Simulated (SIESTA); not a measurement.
Runs of SIESTA 5.4.2 on MnSe. The structure is cubic, space group F-43m (No. 216). The conventional cell has a = 5.820 Å, b = 5.820 Å, c = 5.820 Å, α = 90.00°, β = 90.00°, γ = 90.00°. Around Se (site symmetry -43m) lie 4 Mn at 2.52 Å. Mn (site symmetry -43m) has 4 Se at 2.52 Å as nearest neighbours. 

| level | potentials or basis | gap on the mesh (eV) | pressure (GPa) | moment (μB) |
| --- | --- | --- | --- | --- |
| AM05 | PseudoDojo 0.4 standard (PBEsol files), DZP (energy shift 0.003 Ry; two zetas on semicore shells) | none | 0.6 | 4.91 |
| vdW-DF-cx | PseudoDojo 0.4 standard (PBE files), DZP (energy shift 0.003 Ry; two zetas on semicore shells) | none | (a) | 4.91 |
| BLYP | PseudoDojo 0.4 standard (PBE files), DZP (energy shift 0.003 Ry; two zetas on semicore shells) | none | 5.4 | 4.88 |
| PBEsol | PseudoDojo 0.4 standard (PBEsol files), DZP (energy shift 0.003 Ry; two zetas on semicore shells) | none | 0.3 | 4.91 |
| LDA | PseudoDojo 0.4 standard (LDA files), DZP (energy shift 0.003 Ry; two zetas on semicore shells) | none | -2.4 | (b) |

Alike in all rows: task band structure; spin collinear, ferromagnetic start; cell as given; k mesh 8 × 8 × 8; smearing fermi-dirac 0.05 eV; grid cutoff 800 Ry; energy shift 0.003 Ry.

Question: Fill in the values left out.

Answer: (a) 0.9; (b) 4.85.

Caveats: short orbitals over semicore shells can move pressures by several GPa; the basis of atomic orbitals isn't converged, which shifts pressures, moduli and gaps; a cell with one magnetic atom can't hold antiferromagnetic order, which such compounds often take; semilocal functionals often make such compounds metallic where correlation or magnetic order opens a gap, which also shifts bond lengths; the potentials were made for another functional, which shifts forces and pressure (some runs).

A k mesh can miss the band edges, and the runs leave out spin-orbit coupling on Se.

A gap of «none» marks a metal or a gap under the smearing width.

Wall times with 2 atoms in the input: BLYP band structure, 45 s; AM05 band structure, 52 s; LDA band structure, 57 s; PBEsol band structure, 58 s; vdW-DF-cx band structure, 78 s. They ran on one thread of Arm Neoverse V1 or Arm Neoverse V2. Launch command of the longest: `siesta MnSe.fdf > MnSe.out 2>&1`. The times give a sense of scale, and aren't a controlled comparison. The hosts were shared with other jobs.
